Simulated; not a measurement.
# CoAs2: properties at the relaxed cell, part 2 of 2

This session takes CoAs2 and sets out to relax it again with other functionals.

DFT PBE, scalar-relativistic, plane waves, PAW. The steps go on from the part before. Steps at another level of theory say so in their titles or inputs.

## Step 3: The cell under PBE+D3(BJ)

Contents of input.yaml:

```yaml
crystal:
  lattice:
    - [5.1134379873, 0.0, 0.0]
    - [0.0, 5.8996937345, 0.0]
    - [0.0, 0.0, 3.1176704923]
  atoms:
    - { symbol: Co, position: [0.5, 0.5, 0.5] }
    - { symbol: Co, position: [0.0, 0.0, 0.0] }
    - { symbol: As, position: [0.6881405763, 0.1360823974, 0.5] }
    - { symbol: As, position: [0.3118594237, 0.8639176026, 0.5] }
    - { symbol: As, position: [0.1881405763, 0.3639176026, 0.0] }
    - { symbol: As, position: [0.8118594237, 0.6360823974, 0.0] }
basis:
  ecutwfc: 420
kpoints:
  mp_grid: { grid: [8, 6, 12] }
hamiltonian:
  xc: pbe
  dispersion: d3bj
scf:
  occupations: { method: gaussian, width: 0.1 }
output:
  forces: true
  stress: true
  eigenvalues: true
relax:
  adjacent_minimum: "off"
  f_tol: 0.005
  max_steps: 50
  cell: { stress_tol: 0.05 }
```

Launch:

```sh
$ dft run input.yaml --threads 1 --pin off --max-ram 2560MiB --backend cpu --events-out ev --progress --plain --runs-dir out
```

What it wrote:

```text
Warning: RAYON_NUM_THREADS=1 ignored (pool sized by the plan → 1); use --threads N
Engine: dft, aarch64-unknown-linux-gnu
Pseudopotentials: kind: paw
Pseudopotential: Co, paw, valence charge 17, recommended cutoff 420 eV (normal), Co.paw
Pseudopotential: As, paw, valence charge 15, recommended cutoff 420 eV (normal), As.paw
Functional definition: PBE
  parameter kappa = 0.804
  parameter beta = 0.06672455060314922
  exchange = pbe_x(kappa = kappa, mu = beta*pi^2/3)
  correlation = pbe_c(beta = beta)
Crystal: 6 atoms, lattice volume = 94.053 Å³
Basis set: ecut = 420 eV, 1833 PW (Γ), exchange–correlation on 72×80×48 points (8 copies of the dense FFT grid, shifted against one another)
Bands: 57, of which v1, the nominal top of the filled ones, is band 47 counted from 1 (46 counted from 0)
Symmetry: 8 space group operations
Space group: Pnnm (ITA 58), of the structure as read, at distance tolerance 4.5e-5 Å
k-points: 140 of 576
Non-local potential: Co, projectors of the file, l = 0: 3, l = 1: 2, l = 2: 3, l = 3: 1
Non-local potential: As, projectors of the file, l = 0: 2, l = 1: 2, l = 2: 3, l = 3: 1
PAW form: soft (Blöchl's): semilocal exchange-correlation on the pseudo side does not see the compensation charge
PAW one-centre angular grid: Co, 590 points (default); XC on 64 Gauss nodes
PAW one-centre angular grid: As, 590 points (default); XC on 64 Gauss nodes
Initial density: superposition of atomic densities (neutral atoms: chi_scale 0, normalization atom), corrected by the library's trained network
Initial wavefunctions: pseudopotential atomic-orbital guess
Functional: x = pbe(κ = 0.804, μ = 0.2195149727645171), c = pbe(β = 0.06672455060314922)
SCF iter   1: F=—  HF=-29681.474960 eV  |F-HF|=—  |Δ(HF+E_count)|=         —  Δρ=5.94e-3  dr2=1.71e-2  ethr=1.77e-3  ⟨swp⟩=5.6  Hψ=27073  notcnv=0  defer=56
preconditioner: auto → Kerker (q_TF=auto, 2.728 Å⁻¹)  [metal: Δε(μ)=0.015 eV  Ē_g=8.367 eV  σ=0.100 eV  W_gap=0.08  n_scr=38 (ndim 8)  ℏωp=23.6 eV  f_vac=0.000  D(μ)=2.32/eV (n_scr^D=10)]
SCF iter   2: F=—  HF=-29681.473558 eV  |F-HF|=—  |Δ(HF+E_count)|=   1.40e-3  Δρ=2.40e-3  dr2=3.23e-3  ethr=1.82e-5  ⟨swp⟩=2.0  Hψ=10626  notcnv=0  defer=80
SCF iter   3: F=—  HF=-29681.473224 eV  |F-HF|=—  |Δ(HF+E_count)|=   3.33e-4  Δρ=5.80e-4  dr2=2.99e-4  ethr=3.44e-6  ⟨swp⟩=1.1  Hψ=7705  notcnv=0  defer=80
SCF iter   4: F=—  HF=-29681.473210 eV  |F-HF|=—  |Δ(HF+E_count)|=   1.43e-5  Δρ=1.55e-4  dr2=1.98e-5  ethr=3.18e-7  ⟨swp⟩=2.6  Hψ=12336  notcnv=0  defer=80
SCF iter   5: F=—  HF=-29681.473091 eV  |F-HF|=—  |Δ(HF+E_count)|=   1.19e-4  Δρ=8.62e-5  dr2=6.93e-6  ethr=2.10e-8  ⟨swp⟩=2.0  Hψ=12733  notcnv=0  defer=80
SCF iter   6: F=—  HF=-29681.473089 eV  |F-HF|=—  |Δ(HF+E_count)|=   1.37e-6  Δρ=2.25e-5  dr2=6.12e-7  ethr=7.37e-9  ⟨swp⟩=2.0  Hψ=11100  notcnv=0  defer=80
SCF iter   7: F=-29681.473089 eV  HF=-29681.473089 eV  |F-HF|=1.15e-8  |Δ(HF+E_count)|=   1.51e-8  Δρ=1.03e-5  dr2=9.26e-8  ethr=1.06e-10  ⟨swp⟩=9.3  Hψ=36313  notcnv=0
SCF 1 converged in 7 iterations: F = -29681.473089 eV  dr2 = 9.26e-8
relax step   1: F+E_penalty+E_count = -29681.47308916 eV  Δ(F+E_penalty+E_count) = +0.000e0 eV  max|allowed force component| = 6.842e-3 eV/Å  Δτ_max = 0.0000 Å  P = -4.814 GPa  Ω = 94.053 Å³  (7 SCF iters, dr2 threshold 1.00e-7 eV, accepted)
Crystal: 6 atoms, lattice volume = 90.738 Å³
Basis set: ecut = 420 eV, 1729 PW (Γ), exchange–correlation on 72×80×48 points (8 copies of the dense FFT grid, shifted against one another)
Initial density: handed on by an earlier stage of this run
Initial wavefunctions: those handed on with the density
iter 1 solved again at ethr=8.43e-5 eV; its pass at ethr=3.10e-3 eV (dr2=7.93e-2 eV) is discarded
SCF iter   1: F=—  HF=-29681.534656 eV  |F-HF|=—  |Δ(HF+E_count)|=         —  Δρ=8.62e-3  dr2=7.70e-2  ethr=8.43e-5  ⟨swp⟩=1.1  Hψ=33644  notcnv=0
preconditioner: auto → Kerker (q_TF=auto, 2.744 Å⁻¹)  [metal: Δε(μ)=0.017 eV  Ē_g=8.601 eV  σ=0.100 eV  W_gap=0.09  n_scr=38 (ndim 8)  ℏωp=24.0 eV  f_vac=0.000  D(μ)=2.11/eV (n_scr^D=8)]
SCF iter   2: F=—  HF=-29681.529136 eV  |F-HF|=—  |Δ(HF+E_count)|=   5.52e-3  Δρ=4.17e-3  dr2=2.54e-2  ethr=8.19e-5  ⟨swp⟩=1.0  Hψ=7980  notcnv=0
SCF iter   3: F=—  HF=-29681.525461 eV  |F-HF|=—  |Δ(HF+E_count)|=   3.68e-3  Δρ=1.03e-3  dr2=2.03e-3  ethr=2.70e-5  ⟨swp⟩=1.0  Hψ=7982  notcnv=0
SCF iter   4: F=—  HF=-29681.525289 eV  |F-HF|=—  |Δ(HF+E_count)|=   1.72e-4  Δρ=5.45e-4  dr2=1.96e-4  ethr=2.16e-6  ⟨swp⟩=2.0  Hψ=9320  notcnv=0
SCF iter   5: F=—  HF=-29681.525163 eV  |F-HF|=—  |Δ(HF+E_count)|=   1.26e-4  Δρ=1.58e-4  dr2=2.76e-5  ethr=2.08e-7  ⟨swp⟩=2.6  Hψ=15161  notcnv=0
SCF iter   6: F=—  HF=-29681.525147 eV  |F-HF|=—  |Δ(HF+E_count)|=   1.55e-5  Δρ=7.58e-5  dr2=5.35e-6  ethr=2.94e-8  ⟨swp⟩=2.0  Hψ=13245  notcnv=0
SCF iter   7: F=—  HF=-29681.525147 eV  |F-HF|=—  |Δ(HF+E_count)|=   6.11e-8  Δρ=2.81e-5  dr2=7.87e-7  ethr=5.70e-9  ⟨swp⟩=2.0  Hψ=13154  notcnv=0
SCF iter   8: F=-29681.525147 eV  HF=-29681.525147 eV  |F-HF|=4.82e-8  |Δ(HF+E_count)|=   1.26e-8  Δρ=1.28e-5  dr2=1.41e-7  ethr=6.38e-10  ⟨swp⟩=5.3  Hψ=34110  notcnv=0
SCF 2 converged in 8 iterations: F = -29681.525147 eV  dr2 = 1.41e-7
relax step   2: F+E_penalty+E_count = -29681.52514708 eV  Δ(F+E_penalty+E_count) = -5.206e-2 eV  max|allowed force component| = 8.575e-2 eV/Å  Δτ_max = 0.0155 Å  P = -0.468 GPa  Ω = 90.738 Å³  energy of the carried Pulay correction = +1.193e-3 eV  (8 SCF iters, dr2 threshold 6.00e-7 eV, accepted)
Crystal: 6 atoms, lattice volume = 90.462 Å³
Basis set: ecut = 420 eV, 1733 PW (Γ), exchange–correlation on 72×80×48 points (8 copies of the dense FFT grid, shifted against one another)
iter 1 solved again at ethr=1.44e-6 eV; its pass at ethr=3.10e-3 eV (dr2=1.36e-3 eV) is discarded
SCF iter   1: F=—  HF=-29681.527747 eV  |F-HF|=—  |Δ(HF+E_count)|=         —  Δρ=1.66e-3  dr2=1.40e-3  ethr=1.44e-6  ⟨swp⟩=2.0  Hψ=38618  notcnv=0
preconditioner: auto → Kerker (q_TF=auto, 2.746 Å⁻¹)  [metal: Δε(μ)=0.025 eV  Ē_g=8.603 eV  σ=0.100 eV  W_gap=0.14  n_scr=38 (ndim 8)  ℏωp=24.1 eV  f_vac=0.000  D(μ)=2.21/eV (n_scr^D=10)]
SCF iter   2: F=—  HF=-29681.527475 eV  |F-HF|=—  |Δ(HF+E_count)|=   2.72e-4  Δρ=8.62e-4  dr2=5.49e-4  ethr=1.44e-6  ⟨swp⟩=1.0  Hψ=7980  notcnv=0
SCF iter   3: F=—  HF=-29681.527217 eV  |F-HF|=—  |Δ(HF+E_count)|=   2.58e-4  Δρ=1.44e-4  dr2=2.92e-5  ethr=5.84e-7  ⟨swp⟩=2.0  Hψ=9991  notcnv=0
SCF iter   4: F=—  HF=-29681.527214 eV  |F-HF|=—  |Δ(HF+E_count)|=   2.71e-6  Δρ=5.34e-5  dr2=1.71e-6  ethr=3.11e-8  ⟨swp⟩=2.4  Hψ=12597  notcnv=0
iter 5 did not close the SCF: its close was put off for the readings that it lacked (scf_convergence_deferred on its scf_iter line)
SCF iter   5: F=-29681.527214 eV  HF=-29681.527214 eV  |F-HF|=1.47e-7  |Δ(HF+E_count)|=   3.70e-8  Δρ=1.77e-5  dr2=2.95e-7  ethr=1.82e-9  ⟨swp⟩=2.3  Hψ=13538  notcnv=0
SCF iter   6: F=-29681.527214 eV  HF=-29681.527214 eV  |F-HF|=1.39e-8  |Δ(HF+E_count)|=   8.97e-9  Δρ=5.02e-6  dr2=2.95e-8  ethr=3.14e-10  ⟨swp⟩=2.5  Hψ=28968  notcnv=0
SCF 3 converged in 6 iterations: F = -29681.527214 eV  dr2 = 2.95e-8
relax step   3: F+E_penalty+E_count = -29681.52721428 eV  Δ(F+E_penalty+E_count) = -2.067e-3 eV  max|allowed force component| = 3.160e-2 eV/Å  Δτ_max = 0.0102 Å  P = +0.125 GPa  Ω = 90.462 Å³  energy of the carried Pulay correction = +1.294e-3 eV  (6 SCF iters, dr2 threshold 6.00e-7 eV, accepted)
Crystal: 6 atoms, lattice volume = 90.573 Å³
Basis set: ecut = 420 eV, 1725 PW (Γ), exchange–correlation on 72×80×48 points (8 copies of the dense FFT grid, shifted against one another)
iter 1 solved again at ethr=2.06e-7 eV; its pass at ethr=3.10e-3 eV (dr2=1.93e-4 eV) is discarded
SCF iter   1: F=—  HF=-29681.528746 eV  |F-HF|=—  |Δ(HF+E_count)|=         —  Δρ=6.19e-4  dr2=2.23e-4  ethr=2.06e-7  ⟨swp⟩=3.0  Hψ=36199  notcnv=0
preconditioner: auto → Kerker (q_TF=auto, 2.745 Å⁻¹)  [metal: Δε(μ)=0.024 eV  Ē_g=8.593 eV  σ=0.100 eV  W_gap=0.14  n_scr=38 (ndim 8)  ℏωp=24.1 eV  f_vac=0.000  D(μ)=2.20/eV (n_scr^D=10)]
SCF iter   2: F=—  HF=-29681.528610 eV  |F-HF|=—  |Δ(HF+E_count)|=   1.36e-4  Δρ=3.26e-4  dr2=8.59e-5  ethr=2.06e-7  ⟨swp⟩=1.0  Hψ=7980  notcnv=0
SCF iter   3: F=—  HF=-29681.528588 eV  |F-HF|=—  |Δ(HF+E_count)|=   2.23e-5  Δρ=5.50e-5  dr2=4.57e-6  ethr=9.14e-8  ⟨swp⟩=2.0  Hψ=9914  notcnv=0
iter 4 did not close the SCF: its close was put off for the readings that it lacked (scf_convergence_deferred on its scf_iter line)
SCF iter   4: F=-29681.528587 eV  HF=-29681.528588 eV  |F-HF|=1.26e-7  |Δ(HF+E_count)|=   5.79e-7  Δρ=2.37e-5  dr2=3.67e-7  ethr=4.86e-9  ⟨swp⟩=2.0  Hψ=10571  notcnv=0
iter 5 did not close the SCF: its close was put off for the readings that it lacked (scf_convergence_deferred on its scf_iter line)
SCF iter   5: F=-29681.528587 eV  HF=-29681.528587 eV  |F-HF|=2.88e-8  |Δ(HF+E_count)|=   1.85e-8  Δρ=8.04e-6  dr2=5.77e-8  ethr=3.90e-10  ⟨swp⟩=2.3  Hψ=11055  notcnv=0
SCF iter   6: F=-29681.528587 eV  HF=-29681.528587 eV  |F-HF|=2.50e-9  |Δ(HF+E_count)|=   2.11e-9  Δρ=2.33e-6  dr2=6.22e-9  ethr=6.13e-11  ⟨swp⟩=2.1  Hψ=23382  notcnv=0
SCF 4 converged in 6 iterations: F = -29681.528587 eV  dr2 = 6.22e-9
relax step   4: F+E_penalty+E_count = -29681.52858748 eV  Δ(F+E_penalty+E_count) = -1.373e-3 eV  max|allowed force component| = 1.123e-2 eV/Å  Δτ_max = 0.0033 Å  P = -0.068 GPa  Ω = 90.573 Å³  energy of the carried Pulay correction = +1.253e-3 eV  (6 SCF iters, dr2 threshold 6.00e-7 eV, accepted)
Crystal: 6 atoms, lattice volume = 90.559 Å³
iter 1 solved again at ethr=9.04e-9 eV; its pass at ethr=3.10e-3 eV (dr2=8.49e-6 eV) is discarded
SCF iter   1: F=—  HF=-29681.528775 eV  |F-HF|=—  |Δ(HF+E_count)|=         —  Δρ=1.91e-4  dr2=1.20e-5  ethr=9.04e-9  ⟨swp⟩=3.1  Hψ=38645  notcnv=0
preconditioner: auto → Kerker (q_TF=auto, 2.745 Å⁻¹)  [metal: Δε(μ)=0.024 eV  Ē_g=8.596 eV  σ=0.100 eV  W_gap=0.13  n_scr=38 (ndim 8)  ℏωp=24.1 eV  f_vac=0.000  D(μ)=2.20/eV (n_scr^D=10)]
SCF iter   2: F=—  HF=-29681.528674 eV  |F-HF|=—  |Δ(HF+E_count)|=   1.02e-4  Δρ=9.48e-5  dr2=4.48e-6  ethr=9.04e-9  ⟨swp⟩=1.1  Hψ=7987  notcnv=0
SCF iter   3: F=—  HF=-29681.528673 eV  |F-HF|=—  |Δ(HF+E_count)|=   1.01e-6  Δρ=2.06e-5  dr2=4.51e-7  ethr=4.77e-9  ⟨swp⟩=2.1  Hψ=10196  notcnv=0
iter 4 did not close the SCF: its close was put off for the readings that it lacked (scf_convergence_deferred on its scf_iter line)
SCF iter   4: F=-29681.528673 eV  HF=-29681.528673 eV  |F-HF|=1.38e-9  |Δ(HF+E_count)|=   7.96e-8  Δρ=4.65e-6  dr2=1.89e-8  ethr=4.80e-10  ⟨swp⟩=2.0  Hψ=10585  notcnv=0
iter 5 did not close the SCF: its close was put off for the readings that it lacked (scf_convergence_deferred on its scf_iter line)
SCF iter   5: F=-29681.528673 eV  HF=-29681.528673 eV  |F-HF|=2.14e-9  |Δ(HF+E_count)|=   1.60e-9  Δρ=2.05e-6  dr2=3.31e-9  ethr=2.01e-11  ⟨swp⟩=2.8  Hψ=14103  notcnv=0
SCF iter   6: F=-29681.528673 eV  HF=-29681.528673 eV  |F-HF|=1.09e-10  |Δ(HF+E_count)|=  3.64e-12  Δρ=5.05e-7  dr2=1.64e-10  ethr=3.53e-12  ⟨swp⟩=2.0  Hψ=26162  notcnv=0
SCF 5 converged in 6 iterations: F = -29681.528673 eV  dr2 = 1.64e-10
relax step   5: F+E_penalty+E_count = -29681.52867253 eV  Δ(F+E_penalty+E_count) = -8.505e-5 eV  max|allowed force component| = 7.417e-4 eV/Å  Δτ_max = 0.0011 Å  P = -0.006 GPa  Ω = 90.559 Å³  energy of the carried Pulay correction = +1.258e-3 eV  (6 SCF iters, dr2 threshold 7.68e-8 eV, accepted)
Initial wavefunctions: pseudopotential atomic-orbital guess (no wavefunctions were taken with the density)
iter 1 solved again at ethr=1.17e-7 eV; its pass at ethr=3.10e-3 eV (dr2=1.10e-4 eV) is discarded
SCF iter   1: F=—  HF=-29681.527663 eV  |F-HF|=—  |Δ(HF+E_count)|=         —  Δρ=1.20e-4  dr2=1.73e-6  ethr=1.17e-7  ⟨swp⟩=3.1  Hψ=48547  notcnv=0
SCF iter   2: F=—  HF=-29681.527563 eV  |F-HF|=—  |Δ(HF+E_count)|=   9.98e-5  Δρ=6.91e-5  dr2=8.44e-7  ethr=1.84e-9  ⟨swp⟩=2.0  Hψ=13807  notcnv=0
SCF iter   3: F=—  HF=-29681.527563 eV  |F-HF|=—  |Δ(HF+E_count)|=   1.29e-7  Δρ=4.22e-6  dr2=5.05e-9  ethr=8.98e-10  ⟨swp⟩=2.0  Hψ=8260  notcnv=0
SCF iter   4: F=—  HF=-29681.527563 eV  |F-HF|=—  |Δ(HF+E_count)|=   3.45e-8  Δρ=3.30e-6  dr2=3.84e-9  ethr=5.38e-12  ⟨swp⟩=3.1  Hψ=16327  notcnv=0
SCF iter   5: F=—  HF=-29681.527563 eV  |F-HF|=—  |Δ(HF+E_count)|=   3.10e-9  Δρ=1.24e-6  dr2=1.17e-9  ethr=4.09e-12  ⟨swp⟩=2.0  Hψ=14565  notcnv=0
SCF iter   6: F=—  HF=-29681.527563 eV  |F-HF|=—  |Δ(HF+E_count)|=  3.02e-10  Δρ=3.17e-7  dr2=8.32e-11  ethr=1.24e-12  ⟨swp⟩=2.0  Hψ=13865  notcnv=0
SCF iter   7: F=-29681.527563 eV  HF=-29681.527563 eV  |F-HF|=0.00e0  |Δ(HF+E_count)|=  7.28e-12  Δρ=9.98e-8  dr2=6.77e-12  ethr=1.00e-12  ⟨swp⟩=4.4  Hψ=26726  notcnv=0
SCF 6 converged in 7 iterations: F = -29681.527563 eV  dr2 = 6.77e-12
relax step   6: F+E_penalty+E_count = -29681.52756321 eV  Δ(F+E_penalty+E_count) = +1.109e-3 eV  max|allowed force component| = 7.362e-4 eV/Å  Δτ_max = 0.0000 Å  P = -0.014 GPa  Ω = 90.559 Å³  stress off target by 2.03e-2 GPa  SCF on the basis re-selected at this cell (its energy is not comparable with the rows above)  (7 SCF iters)
basis re-selected at this cell: Δ(F+E_penalty+E_count) = +1.109e-3 eV, ΔP = -0.008 GPa vs the last step (what re-selecting the basis moved, of the pressure what is left beyond the Pulay correction that the steps carried, after the strain that the cell walked since its last selection, with what the two solves' SCF thresholds leave and, on support functions, any second-order correction that the steps lacked; it is no measure of the basis error at this ecutwfc). This SCF's stress stands 2.03e-2 GPa from its target on what of the cell is left free (relax.cell.stress_tol is 5.00e-2 GPa) and its largest allowed force component is 7.36e-4 eV/Å (relax.f_tol is 5.00e-3 eV/Å): within both
SCF converged after 7 iterations
Free energy (F): -29681.527563 eV
Harris-Foulkes:  -29681.527563 eV  (|F-HF|=0.00e0)
Internal energy: -29681.516560 eV  (E = F + TS)
E sigma→0 (E₀):  -29681.522061 eV
Entropy (-TS):   -0.011003 eV (-1.834 meV/atom)
Fermi energy:    14.977269 eV
--- Per-component energies (eV) ---
  E_band       = -1280.553556
  E_kinetic    = 1331.630368
  E_local      = -12425.426022  (includes V_loc(G=0)·N_el)
  E_nonlocal   = -1769.219062
  E_hartree    = 6187.440642
  E_xc         = -639.602518
  E_vxc        = -734.167833  (∫ρ·V_xc dr)
  E_paw        = -10376.186269  (= ΣΔE_a)
  E_vpaw       = -58.252581  (= ΣTr[D̂ρ^β])
  E_aug_tail   = 0.000235  (compensation charges beyond the density's cutoff)
  E_ewald      = -11987.230090
  E_disp       = -2.923843  (pairwise vdW)
  E_smearing   = -0.011003  (= −TS)
  E_closure    = -0.000000  (closes the sum)
  Σ components = -29681.527563   (vs F -29681.527563, Δ=0.00e0)
--- Forces (eV/Å), atoms counted from 1 ---
  atom   1  Co     0.00000000     0.00000000     0.00000000
  atom   2  Co     0.00000000     0.00000000    -0.00000000
  atom   3  As    -0.00073622     0.00056685     0.00000000
  atom   4  As     0.00073622    -0.00056685    -0.00000000
  atom   5  As    -0.00073622    -0.00056685    -0.00000000
  atom   6  As     0.00073622     0.00056685     0.00000000
  max |Σ_I F_I| component: 1.08e-19 eV/Å
--- Stress (GPa, compression-positive) ---
       -0.015778       0.000000      -0.000000
        0.000000      -0.020310      -0.000000
       -0.000000      -0.000000      -0.006135
  P = ⅓ Tr σ = -0.0141 GPa (-0.141 kbar)
--- Band table (eV; the first three rows and the last of 140) ---
  k-point 0: bands = ["-79.9415", "-79.9415", "-43.3804", "-43.3803", "-43.2420", "-43.2420", "-43.1338", "-43.1338", "-20.9857", "-20.9812", "-20.9462", "-20.9372", "-20.9153", "-20.9139", "-20.9115", "-20.9065", "-20.8761", "-20.8728", "-20.8698", "-20.8694", "-20.8677", "-20.8651", "-20.8625", "-20.8605", "-20.8421", "-20.8353", "-20.8218", "-20.8136", "0.1417", "3.0614", "3.9279", "4.5630", "8.2293", "9.3288", "10.7440", "11.0527", "11.7583", "11.8394", "12.7127", "12.7325", "12.8601", "13.1954", "13.5983", "13.6841", "13.7597", "13.8464", "15.3816", "15.6704", "18.1871", "19.2008", "19.3919", "19.9951", "20.0542", "20.4241", "21.1580", "21.6773", "24.4035"]
  k-point 1: bands = ["-79.9414", "-79.9414", "-43.3803", "-43.3801", "-43.2419", "-43.2419", "-43.1351", "-43.1351", "-20.9843", "-20.9800", "-20.9467", "-20.9381", "-20.9134", "-20.9122", "-20.9116", "-20.9070", "-20.8759", "-20.8732", "-20.8703", "-20.8699", "-20.8679", "-20.8644", "-20.8633", "-20.8597", "-20.8419", "-20.8353", "-20.8215", "-20.8136", "0.2424", "3.1343", "4.0086", "4.6323", "8.3426", "9.4063", "10.7208", "11.1244", "11.7487", "11.8781", "12.6609", "12.7351", "12.7886", "13.1755", "13.5386", "13.6127", "13.7250", "13.7641", "14.9014", "15.7678", "17.5094", "18.6818", "19.4494", "19.5376", "19.7513", "20.1025", "21.3904", "22.5869", "23.4916"]
  k-point 2: bands = ["-79.9413", "-79.9413", "-43.3799", "-43.3798", "-43.2416", "-43.2416", "-43.1386", "-43.1386", "-20.9807", "-20.9769", "-20.9482", "-20.9404", "-20.9126", "-20.9086", "-20.9081", "-20.9068", "-20.8754", "-20.8743", "-20.8718", "-20.8713", "-20.8683", "-20.8658", "-20.8618", "-20.8577", "-20.8412", "-20.8353", "-20.8208", "-20.8138", "0.5413", "3.3378", "4.2450", "4.8325", "8.6770", "9.6224", "10.6478", "11.3077", "11.7231", "11.8172", "11.9923", "12.7087", "12.9484", "13.0099", "13.3805", "13.4564", "13.6245", "13.6258", "14.4977", "15.8071", "16.3374", "17.5269", "18.0101", "19.2693", "19.6227", "20.1692", "21.8236", "21.9588", "24.2851"]
  k-point 139: bands = ["-79.9404", "-79.9404", "-43.3783", "-43.3783", "-43.2405", "-43.2405", "-43.1528", "-43.1528", "-20.9666", "-20.9666", "-20.9507", "-20.9507", "-20.9167", "-20.9167", "-20.8887", "-20.8887", "-20.8786", "-20.8786", "-20.8747", "-20.8747", "-20.8713", "-20.8713", "-20.8468", "-20.8468", "-20.8359", "-20.8359", "-20.8186", "-20.8186", "3.6094", "3.6094", "5.3906", "5.3906", "8.6690", "8.6690", "8.9183", "8.9183", "11.8460", "11.8460", "11.9061", "11.9061", "13.1382", "13.1382", "13.1896", "13.1896", "14.3569", "14.3569", "14.4904", "14.4904", "17.0228", "17.0228", "17.8596", "17.8596", "18.1492", "18.1492", "21.3100", "21.3100", "21.6558"]
--- Relaxed structure (5 steps of the walk, 5 accepted, 1 SCFs on fresh bases) ---
  F+E_penalty+E_count = -29681.52756321 eV   max|allowed force component| = 7.362e-4 eV/Å   (the final SCF, on the basis selected at the relaxed cell)
  cell:  # Å, volume = 90.5586 Å³
    - [5.079338890681568, 1.0286229212990994e-33, -6.7672457674338e-34]
    - [1.1867867018283147e-33, 5.839760788428605, -6.246245799096393e-35]
    - [-5.776394164269204e-34, -3.3008045996723354e-35, 3.053003488757224]
  atoms:
    - { symbol: Co, position: [0.5, 0.5, 0.49999999999999994] }
    - { symbol: Co, position: [4.9473662835376254e-20, -6.125753986998506e-20, -2.490290422576914e-34] }
    - { symbol: As, position: [0.6868370701075478, 0.13648006494165113, 0.49999999999999994] }
    - { symbol: As, position: [0.31316292989245237, 0.8635199350583489, 0.49999999999999994] }
    - { symbol: As, position: [0.1868370701075477, 0.36351993505834884, 3.30107646244084e-34] }
    - { symbol: As, position: [0.8131629298924525, 0.6364800649416511, -1.6408963366068595e-34] }
```

Wall time 4.9 min (1 thread of Arm Neoverse V1, shared host); peak memory 0.76 GiB.

Step by step:

| step | E - E(step 1) (eV/cell) | largest force component (eV/Å) | pressure (GPa) | volume (Å³) |
| --- | --- | --- | --- | --- |
| 1 | 0.0000 | 0.0068 | -4.81 | 94.05 |
| 2 | -0.0521 | 0.0858 | -0.47 | 90.74 |
| 3 | -0.0541 | 0.0316 | 0.12 | 90.46 |
| 4 | -0.0555 | 0.0112 | -0.07 | 90.57 |
| 5 | -0.0556 | 0.0007 | -0.01 | 90.56 |
| 6 | -0.0545 | 0.0007 | -0.01 | 90.56 |

Step 1 is the start. Step 6 repeats the geometry before it on a plane-wave basis chosen anew for that cell, so its energy need not be comparable with the rows above.

|  | before | after | change |
| --- | --- | --- | --- |
| a (Å) | 5.113 | 5.079 | -0.7 % |
| b (Å) | 5.900 | 5.840 | -1.0 % |
| c (Å) | 3.118 | 3.053 | -2.1 % |
| volume (Å³/atom) | 15.68 | 15.09 | -3.7 % |
| shortest distance (Å) | 2.353 | 2.325 | -1.2 % |
| space group (0.01 Å) | Pnnm | Pnnm | same |

The run keeps the 8 symmetry operations of the start, so it could not have lowered the symmetry.

## Step 4: One structure, several functionals

Lengths are those of the vectors of the cell that was run.

| functional | a (Å) | b (Å) | c (Å) | volume (Å³/atom) | against the listed cell | gap on the mesh (eV) |
| --- | --- | --- | --- | --- | --- | --- |
| PBE | 5.113 | 5.900 | 3.118 | 15.68 | +2.3 % | 0.00 |
| PBEsol | 5.059 | 5.822 | 3.058 | 15.01 | -2.0 % | 0.00 |
| PBE+D3(BJ) | 5.079 | 5.840 | 3.053 | 15.09 | -1.5 % | 0.00 |

## Step 5: What this shows

This closing draws on all 2 parts.

The volumes rise in the order PBEsol, PBE+D3(BJ), PBE, over 4.4 %. Spin polarisation is off in the runs that give these values; a magnetic solution could lie lower.
